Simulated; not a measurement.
**ZrB2 under changes of volume**

One of the cells (10.249 Å³/atom); the others are scaled copies at fixed shape and fractional positions:

```
Zr B
1.0
     3.17000    0.00000    0.00000
    -1.58500    2.74530    0.00000
     0.00000    0.00000    3.53300
Zr B
1 2
Direct
  0.00000 0.00000 0.00000
  0.66667 0.33333 0.50000
  0.33333 0.66667 0.50000
```

* Program: an electronic-structure code
* Functional: r2SCAN
* Potentials or basis: all-electron LAPW, scalar-relativistic
* Cutoff: 255 eV (chosen from the basis error)
* Basis error allowed: 0.002 eV/atom
* k mesh: 10 × 10 × 8
* Occupations: fermi-dirac, width 0.05 eV
* Spin: no spin polarisation

```tsv
volume (Å³/atom)	energy over the lowest point (meV/atom)	pressure (GPa)
9.634	34.43	18.0
9.839	15.50	11.7
10.044	?	?
10.249	0.00	0.8
10.454	2.05	-3.9
10.659	9.83	-8.2
10.864	22.81	-12.0
```

Task: What does the run at 10.044 Å³/atom give?

Result: Energy over the lowest point 4.27 meV/atom; pressure 6.0 GPa.

Worked out: A Birch-Murnaghan fit of order 3 (a polynomial in V^(-2/3)) to the other rows has its minimum at 10.28 Å³/atom with B0 = V·E''(V) = 244 GPa and B' = 3.9 at fixed shape and positions, which overstates the stiffness. It gives 4.27 meV/atom at 10.044 Å³/atom, against the run's 4.27, and -dE/dV = 6.0 GPa, against 6.0.

Energies are extrapolated to zero smearing.

Time and hardware: 7 timed runs behind this (r2SCAN single point; inputs of 3 atoms) took 5.6 to 6.8 s of wall time each (median 6 s), on 2 threads of Arm Neoverse V2. Launch command: `dft run input.yaml --threads 2 --pin off --max-ram 8192MiB --backend cpu --events-out ev --progress --plain --runs-dir out`. The hosts were shared with other jobs. The program was a development build.
